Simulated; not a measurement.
Elastic constants of ZnNi at 25 GPa (stress–strain coefficients): input and output

Level of theory: DFT PBEsol, scalar-relativistic, plane waves, PAW.

Launched with:
```bash
dft run input.yaml --threads 1 --pin off --max-ram 3072MiB --backend cpu --events-out ev --progress --plain --runs-dir out
```

Input (bare energies are in eV):
```yaml
crystal:
  lattice:
    - [2.5704351977, 0.0, 0.0]
    - [0.0, 2.5704351977, 0.0]
    - [0.0, 0.0, 3.1092373106]
  atoms:
    - { symbol: Zn, position: [0.5, 0.5, 0.5] }
    - { symbol: Ni, position: [0.0, 0.0, 0.0] }
basis:
  ecutwfc: 420
kpoints:
  mp_grid: { grid: [16, 16, 14] }
hamiltonian:
  xc: pbesol
scf:
  occupations: { method: fermi_dirac, width: 0.15 }
output:
  forces: true
  stress: true
  eigenvalues: true
elastic:
  mode: relaxed_ion
  amplitude: 0.005
```

From the output:
```
--- Elastic constants: 4 strain directions × 4 members + reference (group order 16) ---
  dense FFT box of the reference and of every strained cell: 18×18×24
  strains applied: 11, 33, 23, 12; error gains: componentwise 1.00 (the most a stress slope's error grows in a printed constant), spectral 1.41 (1 for all six strains in a standard setting)
  C = ∂σ_k/∂η_j (tension-positive GPa; Voigt order 11 22 33 23 13 12):
       402.672    183.467    269.972      0.000      0.000     -0.000
       183.467    402.672    269.972      0.000      0.000     -0.000
       269.845    269.845    312.305      0.000      0.000     -0.000
         0.000      0.000      0.000    182.052      0.000      0.000
         0.000      0.000      0.000      0.000    182.052      0.000
        -0.000     -0.000      0.000      0.000      0.000    109.041
  reference stress σ⁰ (GPa):    -25.001    -25.001    -24.999     -0.000     -0.000     -0.000
  C* (energy form; C + prestress term) asymmetry max|C*_kj − C*_jk| = 1.252e-1 GPa — a small one proves nothing (zero by symmetry where the batch's group is 432, −43m or m−3m); a large one is finite-difference/SCF noise where every solve ...
  moduli (Voigt/Reuss/Hill, GPa): K = 284.91/284.89/284.90   G = 120.92/66.63/93.77   E = 253.50   ν = 0.352
  mechanically stable: yes (min eigenvalue of sym C = 43.70 GPa)
  strain η (Voigt 11):  stress-route row diagonal C_11 = 402.67 GPa, energy-path curvature d²(F+E_count+ΔE)/dδ²/Ω₀ = 402.67 GPa
    cells at ±δ against ±2δ: C11 402.75 and 402.98 GPa, apart by 0.06 % of the column's largest entry
         δ    σ_11 (GPa) F (eV) n_scf n_hpsi n_pw
    -1.000e-2     -29.2049       -9086.2475115       8  264628    410   relax 0 steps, max|allowed force component| 7.89e-31 eV/Å
    -5.000e-3     -27.0585       -9086.2655415       5  224222    414   relax 0 steps, max|allowed force component| 0.00e0 eV/Å
     5.000e-3     -23.0310       -9086.2976150       5  262471    418   relax 0 steps, max|allowed force component| 3.13e-30 eV/Å
     1.000e-2     -21.1454       -9086.3117693       7  219571    422   relax 0 steps, max|allowed force component| 3.25e-30 eV/Å
  strain η (Voigt 33):  stress-route row diagonal C_33 = 312.30 GPa, energy-path curvature d²(F+E_count+ΔE)/dδ²/Ω₀ = 312.26 GPa
    cells at ±δ against ±2δ: C23 270.01 and 270.13 GPa, apart by 0.04 % of the column's largest entry
         δ    σ_33 (GPa) F (eV) n_scf n_hpsi n_pw
    -1.000e-2     -28.1892       -9086.2481414       8  143808    414   relax 0 steps, max|allowed force component| 2.37e-30 eV/Å
    -5.000e-3     -26.5773       -9086.2656924       4  120222    414   relax 0 steps, max|allowed force component| 1.18e-29 eV/Å
     5.000e-3     -23.4544       -9086.2977576       5  118006    418   relax 0 steps, max|allowed force component| 1.19e-29 eV/Å
     1.000e-2     -21.9445       -9086.3123054       7  136411    418   relax 0 steps, max|allowed force component| 4.73e-30 eV/Å
  strain η (Voigt 23):  stress-route row diagonal C_44 = 182.05 GPa, energy-path curvature d²(F+E_count+ΔE)/dδ²/Ω₀ = 194.67 GPa
    cells at ±δ against ±2δ: C44 182.06 and 182.09 GPa, apart by 0.02 % of the column's largest entry
         δ    σ_23 (GPa) F (eV) n_scf n_hpsi n_pw
    -1.000e-2      -1.8209       -9086.2809785       8  401600    414   relax 0 steps, max|allowed force component| 0.00e0 eV/Å
    -5.000e-3      -0.9103       -9086.2819138       5  395092    416   relax 0 steps, max|allowed force component| 0.00e0 eV/Å
     5.000e-3       0.9103       -9086.2819138       5  387987    416   relax 0 steps, max|allowed force component| 0.00e0 eV/Å
     1.000e-2       1.8209       -9086.2809785       7  418748    414   relax 0 steps, max|allowed force component| 0.00e0 eV/Å
  strain η (Voigt 12):  stress-route row diagonal C_66 = 109.04 GPa, energy-path curvature d²(F+E_count+ΔE)/dδ²/Ω₀ = 121.44 GPa
    cells at ±δ against ±2δ: C66 109.02 and 108.95 GPa, apart by 0.06 % of the column's largest entry
         δ    σ_12 (GPa) F (eV) n_scf n_hpsi n_pw
    -1.000e-2      -1.0895       -9086.2814430       8  227040    414   relax 0 steps, max|allowed force component| 5.36e-29 eV/Å
    -5.000e-3      -0.5451       -9086.2820286       6  252408    418   relax 0 steps, max|allowed force component| 1.30e-29 eV/Å
     5.000e-3       0.5451       -9086.2820286       6  248661    418   relax 0 steps, max|allowed force component| 6.71e-30 eV/Å
     1.000e-2       1.0895       -9086.2814430       7  195543    414   relax 0 steps, max|allowed force component| 2.76e-29 eV/Å
```

Time: 3.7 min on 1 thread of Arm Neoverse V2, on a shared host, peak memory 0.68 GiB.

In a metal, frequencies and elastic constants depend on the k mesh and the smearing, soft modes and shear constants most. Spin polarisation was left out, and a magnetic state may lie lower. Other phases may be more stable at this pressure.